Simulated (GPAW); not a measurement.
# Fe2Ge (P6/mmm) in GPAW: reference runs

How does Fe2Ge come out in PBEsol? The cell is run as given and disturbed.

All numbers are computed with GPAW 26.7.0; they aren't measurements. Logs are shortened: lines on timing, memory, paths and dates and some standing lists are left out, and cuts for length are marked. The log counts tension as positive stress, the text compression.

## 1. Starting point

Symmetry: P6/mmm, No. 191, hexagonal system. The conventional cell has a = 4.164 Å, b = 4.164 Å, c = 2.626 Å, α = 90.00°, β = 90.00°, γ = 120.00°. Around Ge (site symmetry 6/mmm) lie 2 Ge at 2.63 Å and 12 Fe at 2.74 Å. Fe (site symmetry -6m2) has 5 Fe at 2.40 to 2.63 Å and 6 Ge at 2.74 Å as nearest neighbours.

The cell comes from a database or a generator and needn't be the stable form of this composition.

## 2. Single point, PBEsol, collinear spin, ferromagnetic start

Contents of run.py:

```python
from ase import Atoms
from ase.dft.bandgap import bandgap
from ase.io import write
from ase.units import Bohr, GPa
from gpaw import GPAW, PW, setup_paths
from gpaw.elf import elf_from_dft_calculation

setup_paths.insert(0, '.')

atoms = Atoms(['Ge', 'Fe', 'Fe'],
              cell=[[4.1636340796, 0.0, 0.0],
                    [-2.0818170398, 3.605812885, 0.0],
                    [0.0, 0.0, 2.626466]],
              scaled_positions=[[0.0, 0.0, 0.0],
                                [0.3333333333, 0.6666666667, 0.5],
                                [0.6666666667, 0.3333333333, 0.5]],
              pbc=True)
atoms.set_initial_magnetic_moments([0.0, 3.0, 3.0])

calc = GPAW(mode=PW(600),
            xc='PBEsol',
            kpts={'size': (7, 7, 10), 'gamma': True},
            occupations={'name': 'fermi-dirac', 'width': 0.05},
            nbands=23,
            convergence={'density': 1e-05, 'energy': 1e-05},
            maxiter=150,
            txt='gpaw.txt')
atoms.calc = calc
energy = atoms.get_potential_energy()
forces = atoms.get_forces()
stress = atoms.get_stress()
calc.write('gs.gpw')
write('result.traj', atoms)
print(f'Energy: {energy:.6f} eV')
print('Forces (eV/A):')
print(forces.round(4))
print('Stress (GPa):', (stress / GPa).round(3))
print('Moments:', calc.get_magnetic_moments().round(3))
print('Fermi level:', round(calc.get_fermi_level(), 4), 'eV')
print(f'Gap: {bandgap(calc)[0]:.4f} eV, direct: {bandgap(calc, direct=True)[0]:.4f} eV')

# fields on the real-space grid
write('density.cube', atoms, data=calc.get_pseudo_density() * Bohr**3)
write('potential.cube', atoms, data=calc.get_electrostatic_potential())
write('spin.cube', atoms, data=(calc.get_pseudo_density(spin=0) - calc.get_pseudo_density(spin=1)) * Bohr**3)
write('elf.cube', atoms, data=elf_from_dft_calculation(calc).data)
```

Potentials or basis: PAW data sets generated in the run's folder for this functional, pw.

Launch:

```console
> gpaw-setup -f PBEsol Fe Ge
> OMP_NUM_THREADS=1 python run.py
```

gpaw.txt:

```text
__  _  _
 | _ |_)|_||  |
 |__||  | ||/\| - 26.7.0

Input parameters:
  mode=PW(ecut=600.0),
  convergence={'density': 1e-05, 'energy': 1e-05},
  kpts=MonkhorstPack(size=(7, 7, 10), gamma=True),
  maxiter=150,
  nbands=23,
  occupations=Occupations(name='fermi-dirac', width=0.05),
  xc=XC(name='PBEsol')

Diagonalizing LCAO Hamiltonian
Converting LCAO to pw mode

         Fe
             Fe

       Ge

Atoms  # Å, Bohr magnetons
|   | symbol |         x |        y |        z |    initial magnetic moments |
|---|--------|-----------|----------|----------|-----------------------------|
| 0 |     Ge |  0.000000 | 0.000000 | 0.000000 | ( 0.0000,  0.0000,  0.0000) |
| 1 |     Fe | -0.000000 | 2.403875 | 1.313233 | ( 0.0000,  0.0000,  3.0000) |
| 2 |     Fe |  2.081817 | 1.201938 | 1.313233 | ( 0.0000,  0.0000,  3.0000) |

Unit cell  # Å
| periodic |         x |        y |        z |  lengths |     angles |
|----------|-----------|----------|----------|----------|------------|
|      yes |  4.163634 | 0.000000 | 0.000000 | 4.163634 |  90.000000 |
|      yes | -2.081817 | 3.605813 | 0.000000 | 4.163634 |  90.000000 |
|      yes |  0.000000 | 0.000000 | 2.626466 | 2.626466 | 120.000000 |

Number of symmetries: 24
Symmetry operations  # r_c * U_cc + t_c -> r_c
|    | kind |            matrix            |
|----|------|------------------------------|
|  0 |  σ   |  1, 1, 0,  0,-1, 0,  0, 0, 1 |
|  1 |  C2  |  1, 1, 0,  0,-1, 0,  0, 0,-1 |
|  2 |  C6  |  1, 1, 0, -1, 0, 0,  0, 0, 1 |
|  3 |  S6  |  1, 1, 0, -1, 0, 0,  0, 0,-1 |
|  4 |  E   |  1, 0, 0,  0, 1, 0,  0, 0, 1 |
|  5 |  σ   |  1, 0, 0,  0, 1, 0,  0, 0,-1 |
|  6 |  σ   |  1, 0, 0, -1,-1, 0,  0, 0, 1 |
|  7 |  C2  |  1, 0, 0, -1,-1, 0,  0, 0,-1 |
|  8 |  σ   |  0, 1, 0,  1, 0, 0,  0, 0, 1 |
|  9 |  C2  |  0, 1, 0,  1, 0, 0,  0, 0,-1 |
| 10 |  C3  |  0, 1, 0, -1,-1, 0,  0, 0, 1 |
| 11 |  S3  |  0, 1, 0, -1,-1, 0,  0, 0,-1 |
| 12 |  C6  |  0,-1, 0,  1, 1, 0,  0, 0, 1 |
| 13 |  S6  |  0,-1, 0,  1, 1, 0,  0, 0,-1 |
| 14 |  σ   |  0,-1, 0, -1, 0, 0,  0, 0, 1 |
| 15 |  C2  |  0,-1, 0, -1, 0, 0,  0, 0,-1 |
| 16 |  σ   | -1, 0, 0,  1, 1, 0,  0, 0, 1 |
| 17 |  C2  | -1, 0, 0,  1, 1, 0,  0, 0,-1 |
| 18 |  C2  | -1, 0, 0,  0,-1, 0,  0, 0, 1 |
| 19 |  i   | -1, 0, 0,  0,-1, 0,  0, 0,-1 |
| 20 |  C3  | -1,-1, 0,  1, 0, 0,  0, 0, 1 |
| 21 |  S3  | -1,-1, 0,  1, 0, 0,  0, 0,-1 |
| 22 |  σ   | -1,-1, 0,  0, 1, 0,  0, 0, 1 |
| 23 |  C2  | -1,-1, 0,  0, 1, 0,  0, 0,-1 |

BZ-sampling:
  Number of BZ points: 490
  Number of IBZ points: 48

  Monkhorst-Pack size: [7, 7, 10]
  Monkhorst-Pack shift: [0.0, 0.0, 0.05]

K-points  # in reciprocal-cell coordinates
|     |                                coordinates |     weight |
|-----|--------------------------------------------|------------|
|   0 | (  0.00000000,   0.00000000,   0.00000000) | 0.00204082 |
|   1 | (  0.00000000,   0.00000000,   0.10000000) | 0.00408163 |
|   2 | (  0.00000000,   0.00000000,   0.20000000) | 0.00408163 |
|   3 | (  0.00000000,   0.00000000,   0.30000000) | 0.00408163 |
|   4 | (  0.00000000,   0.00000000,   0.40000000) | 0.00408163 |
|   5 | (  0.00000000,   0.00000000,   0.50000000) | 0.00204082 |
|   6 | (  0.14285714,   0.00000000,   0.00000000) | 0.01224490 |
|   7 | (  0.14285714,   0.00000000,   0.10000000) | 0.02448980 |
|   8 | (  0.14285714,   0.00000000,   0.20000000) | 0.02448980 |
|   9 | (  0.14285714,   0.00000000,   0.30000000) | 0.02448980 |
| ... |                                            |            |
|  47 | (  0.42857143,   0.42857143,   0.50000000) | 0.01224490 |

Plane wave coefficients: 1337
Cutoff: 600.0 eV

Spin-components: 2 (collinear spins)
Bands:           23
Projectors:      17
Spin-degeneracy: 1
Datatype:        complex128

Parallelization:
  kpt:    1
  domain: 1
  band:   1

Density:
  Valence electrons: 20.0
  Components: 2
  Grid points: [24 24 15]
  Charge: 0.0  # |e|

Potential:
  Grid points: [24 24 15]

species:
  Ge:
    name:    Germanium
    Z:       32.0
    valence: 4
    core:    28
    charge:  0.0  # [|e|]
    compensation charges:
      type: gauss
      rc: 0.32  # [Å]
      lmax: 2
    cutoffs:
      filter: 1.77  # [Å]
      core: 3.42  # [Å]
    projectors
    | kind |    occ | energy [eV] | rcut [Å] |
    |------|--------|-------------|----------|
    |   4s |  2.000 |     -11.738 |    1.005 |
    |   4p |  2.000 |      -3.898 |    1.005 |
    |    s |        |      15.473 |    1.005 |
    |    p |        |      23.314 |    1.005 |
    |    d |        |       0.000 |    1.005 |

    Using partial waves for Ge as LCAO basis

  Fe:
    name:    Iron
    Z:       26.0
    valence: 8
    core:    18
    charge:  0.0  # [|e|]
    compensation charges:
      type: gauss
      rc: 0.33  # [Å]
      lmax: 2
    cutoffs:
      filter: 2.06  # [Å]
      core: 2.67  # [Å]
    projectors
    | kind |    occ | energy [eV] | rcut [Å] |
    |------|--------|-------------|----------|
    |   4s |  2.000 |      -5.310 |    1.164 |
    |   4p |  0.000 |      -1.300 |    1.058 |
    |   3d |  6.000 |      -7.529 |    1.058 |
    |    s |        |      21.902 |    1.164 |
    |    p |        |      25.911 |    1.058 |
    |    d |        |      19.682 |    1.058 |

    Using partial waves for Fe as LCAO basis

Reference energy: -126230.059139  # eV

eigensolver:
  PPCG
  Converge bands: occupied
  niter=2

density mixing:
  MSR1-Mixer
  Pratt-step length: 0.05
  Maximum mixing coefficient: 0.75
  Old densities: 10
  SVD Regularization: 0.005
  Good broyden scale: 1.0
  Trust region scale: 1.0
  Backstep threshold: 4.0
  History deletion threshold: 6.0
  Fourier metric: weight=20.0, sigma=0.015

occupation numbers:
  Fermi-Dirac:
    width: 0.0500  # eV

poisson solver:
  ecut: 4800.0  # eV

xc functional:
  name: PBEsol with 2 nearest neighbor stencil

convergence criteria:
- Maximum integral of absolute [dens]ity change: 1e-05 electrons / valence electron
- Maximum [total energy] change in last 3 cyles: 1e-05 eV / valence electron
- Maximum integral of absolute [eigenst]ate change: 4e-08 eV^2 / valence electron
maximum number of iterations: 150

SCF iterations
|iter     | |      energy | eigst |  dens |  magmom |
|---------|-|-------------|-------|-------|---------|
|iter:   1| |  -23.854037 | +0.26 |       |  +6.0109|
|iter:   2| |  -23.698522 | -1.90 | -0.88 |  +5.9521|
|iter:   3| |  -23.535711 | -2.17 | -0.96 |  +5.6779|
|iter:   4| |  -23.588998 | -2.59 | -1.26 |  +5.4367|
|iter:   5| |  -23.619713 | -3.04 | -1.51 |  +5.2475|
|iter:   6| |  -23.627473 | -3.57 | -1.86 |  +5.0945|
|iter:   7| |  -23.627621 | -4.86 | -2.59 |  +5.0552|
|iter:   8| |  -23.627570c| -6.09 | -3.05 |  +5.0337|
|iter:   9| |  -23.627561c| -6.56 | -3.43 |  +5.0334|
|iter:  10| |  -23.627560c| -7.45c| -4.02 |  +5.0341|
|iter:  11| |  -23.627559c| -7.60c| -4.59 |  +5.0341|
|iter:  12| |  -23.627559c| -8.45c| -5.42c|  +5.0340|

Converged in 12 steps
Energy contributions relative to reference atoms: (reference = -126230.059139)

Energy contributions:
  Kinetic:          33.042940
  Coulomb:         -26.231926
  Zero:              0.056543
  External:          0.000000
  Xc:              -30.484458
  Entropy:          -0.021316
  Spinorbit:         0.000000
  ----------------------------
  Free energy:     -23.638217
  Extrapolated:    -23.627559

dipole moment: (-6.781803, -11.746428, -8.556072)  # |e|*Ang

Total magnetic moment: (0.000000, 0.000000, 5.034033)

Local magnetic moments
|        x |        y |        z |
|----------|----------|----------|
| 0.000000 | 0.000000 | 0.013924 |  # Ge   0
| 0.000000 | 0.000000 | 2.425903 |  # Fe   1
| 0.000000 | 0.000000 | 2.425903 |  # Fe   2

Fermi level: 10.251
Eigenvalues  # (at kpt = [0.000, 0.000, 0.000])
| band index |      eig [eV] | occ [0-1] |      eig [eV] | occ [0-1] |
|------------|---------------|-----------|---------------|-----------|
|          0 |        -2.486 |     1.000 |        -2.346 |     1.000 |
|          1 |         5.476 |     1.000 |         6.318 |     1.000 |
|          2 |         5.476 |     1.000 |         6.318 |     1.000 |
|          3 |         6.181 |     1.000 |         7.699 |     1.000 |
|          4 |         7.192 |     1.000 |         8.941 |     1.000 |
|          5 |         7.389 |     1.000 |         9.065 |     1.000 |
[... 9 lines left out ...]
|         15 |        12.992 |     0.000 |        13.893 |     0.000 |
|         16 |        17.281 |     0.000 |        18.170 |     0.000 |
|        ... |               |           |               |           |
|         22 |        30.968 |     0.000 |        31.173 |     0.000 |

No gap
No difference between direct/indirect transitions

Forces  # eV/Ang
|       x |        y |       z |
|---------|----------|---------|
| 0.00000 |  0.00000 | 0.00000 |  # Ge   0
| 0.00000 |  0.00000 | 0.00000 |  # Fe   1
| 0.00000 | -0.00000 | 0.00000 |  # Fe   2

Stress tensor  # eV/Ang^3
|         x |         y |        z |
|-----------|-----------|----------|
|  0.037912 | -0.000000 | 0.000000 |
| -0.000000 |  0.037912 | 0.000000 |
|  0.000000 |  0.000000 | 0.032739 |

# Writing to gs.gpw (mode='')
```

It took 54 s on 1 thread of Arm Neoverse V2, shared host; peak memory 0.2 GiB.

Results:

```yaml
Free_energy: -23.6382 eV
Pressure: -5.8 GPa
Band_gap_on_the_k_mesh: none (metal or under the smearing width)
Net_moment: 5.03 μB per cell
Site_moments: Ge +0.01; Fe +2.43 μB
```

Stress tensor (GPa, compression positive):
```
-6.07  0.00  0.00
 0.00 -6.07  0.00
 0.00  0.00 -5.25
```

Levels at points of the mesh, in eV from the Fermi level:
Spin up:
```
           k point  band 11  band 12  band 13  band 14  band 15  band 16
(0.00, 0.00, 0.00)    -1.46     0.15     2.05     2.05     2.74     2.74
(0.00, 0.00, 0.50)    -0.57    -0.31     3.62     3.62     4.51     6.01
```
Spin down:
```tsv
k point	band 4	band 5	band 6	band 7	band 8	band 9	band 10	band 11
(0.00, 0.00, 0.00)	-2.55	-1.31	-1.19	-1.19	0.48	0.48	0.77	1.47
(0.00, 0.00, 0.50)	-1.99	-1.14	-1.14	-0.86	-0.85	-0.34	-0.34	1.18
```

(Continued in part 2 of 2.)
